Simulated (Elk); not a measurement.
SnS2 (Berndtite-2T) under changes of volume

One of the cells (22.432 Å³/atom); the others are scaled copies at fixed shape and fractional positions:

```
Sn S
1.0
     3.63900    0.00000    0.00000
    -1.81950    3.15147    0.00000
     0.00000    0.00000    5.86800
Sn S
1 2
Direct
  0.00000 0.00000 0.00000
  0.66667 0.33333 0.75000
  0.33333 0.66667 0.25000
```

| Quantity | Value |
| --- | --- |
| Program | Elk 11.2.3 (patched build) |
| Functional | PBEsol |
| Potentials or basis | APW+lo converged |
| rgkmax | 10 |
| k mesh | 8 × 8 × 5 |
| Occupations | fermi-dirac, width 0.05 eV |
| Spin | no spin polarisation |

| volume (Å³/atom) | energy over the lowest point (meV/atom) | gap on the mesh (eV) | largest force (eV/Å) |
| --- | --- | --- | --- |
| 21.086 | ? | ? | ? |
| 21.535 | 17.95 | 1.46 | 0.530 |
| 21.983 | 6.77 | 1.41 | 0.306 |
| 22.432 | 0.98 | 1.37 | 0.099 |
| 22.880 | 0.00 | 1.33 | 0.090 |
| 23.329 | 3.32 | 1.29 | 0.264 |
| 23.778 | 10.47 | 1.25 | 0.425 |

Problem. What does the run at 21.086 Å³/atom give?

Solution. Energy over the lowest point 35.16 meV/atom; gap on the mesh 1.50 eV; largest force 0.775 eV/Å.

Worked out: A Birch-Murnaghan fit of order 3 (a polynomial in V^(-2/3)) to the other rows has its minimum at 22.75 Å³/atom with B0 = V·E''(V) = 80 GPa and B' = 4.8 at fixed shape and positions, which overstates the stiffness. It gives 35.22 meV/atom at 21.086 Å³/atom, against the run's 35.16. A straight line through the other rows of the gap, of slope -2.09 eV per unit of ln V, extrapolates to 1.50 eV, against the run's 1.50.

Energies are extrapolated to zero smearing.

Caveats: spin-orbit coupling is left out, which moves the levels of the heavy elements; an odd mesh through Γ misses points on the zone boundary, where band edges often lie; this functional lacks dispersion, which binds the layers, so the pressure and a relaxed spacing across them are unreliable; forces at this basis size can be off by some per cent; some core charge leaks from the spheres.

Cost: 7 timed runs behind this (PBEsol equation of state; inputs of 3 atoms) took 2.4 to 2.9 min of wall time each (median 2.5 min), on 8 threads of Intel Xeon at 2.5 GHz (Skylake/Cascade Lake). Launch command: `OMP_NUM_THREADS=8 elk`. The hosts were shared with other jobs, which can slow a run.
